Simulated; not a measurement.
**K3BeF5: gradients before and after relaxing the atoms**

Start: a COD entry, atoms as given.

Space group P4/ncc:1 (No. 130); a = 7.1785, c = 10.7420 Å.

```
site  Wyckoff  site symmetry       x       y       z
  K1       4c            4..  0.0000  0.5000  0.0002
  K5       8f            ..2  0.1870  0.1870  0.2500
  Be       4b           -4..  0.0000  0.0000  0.0000
 F17       4c            4..  0.0000  0.5000  0.2630
 F21      16g              1  0.1240  0.8830  0.0780
```

One atom of each set is listed.

All values are calculated (DFT, PBE, plane waves and PAW, scalar-relativistic, 420 eV cutoff, Γ-centred 3×3×2 k-points, Fermi–Dirac smearing 0.02 eV), not measured.

The largest force at the start is 2.0 eV/Å. Relaxing the ions at fixed cell moves them by 0.139 Å at most (atom 18, F) and 0.087 Å rms.

| site | moved (Å) | first shell before | first shell after | V_zz before (10²¹ V/m²) | η before |
| --- | --- | --- | --- | --- | --- |
| K1 | 0.001 | 10 F at 2.55–3.01 Å | 10 F at 2.68–2.99 Å | -1.70 | 0.00 |
| K5 | 0.071 | 8 F at 2.62–2.94 Å | 8 F at 2.64–2.84 Å | -2.06 | 0.20 |
| Be | 0.000 | 4 F at 1.48 Å | 4 F at 1.56 Å | 0.043 | 0.00 |
| F17 | 0.139 | 6 K at 2.55–2.82 Å | 6 K at 2.64–2.69 Å | 0.24 | 0.00 |
| F21 | 0.099 | 1 Be at 1.48 Å | 1 Be at 1.56 Å | 4.11 | 0.05 |

(1) What are V_zz and η after the relaxation?

## Answers

(1) 

| site | V_zz after | η after | change of V_zz |
| --- | --- | --- | --- |
| K1 | -2.01 | 0.00 | -0.31 |
| K5 | -1.84 | 0.57 | +0.22 |
| Be | -0.024 | 0.00 | -0.07 |
| F17 | 0.39 | 0.00 | +0.15 |
| F21 | 5.17 | 0.12 | +1.06 |

The largest change of V_zz is on F21, from 4.11 to 5.17. In per cent, |V_zz| changes by -11 to +18 on K, +26 on F (all sites that start above 0.5). Where |V_zz| stays above 0.1, η moves most on K5, from 0.20 to 0.57. V_zz changes sign on Be (same axis).

Cost: of two timed runs behind this (inputs of 36 atoms), the shorter needed 58 s of wall time and the longer 2.8 min, on one thread of Arm Neoverse V1. Launch command: `dft run input.yaml --threads 1 --pin off --max-ram 3072MiB --backend cpu --events-out ev --progress --plain --runs-dir out`. The hosts were shared, and the program was a development build.
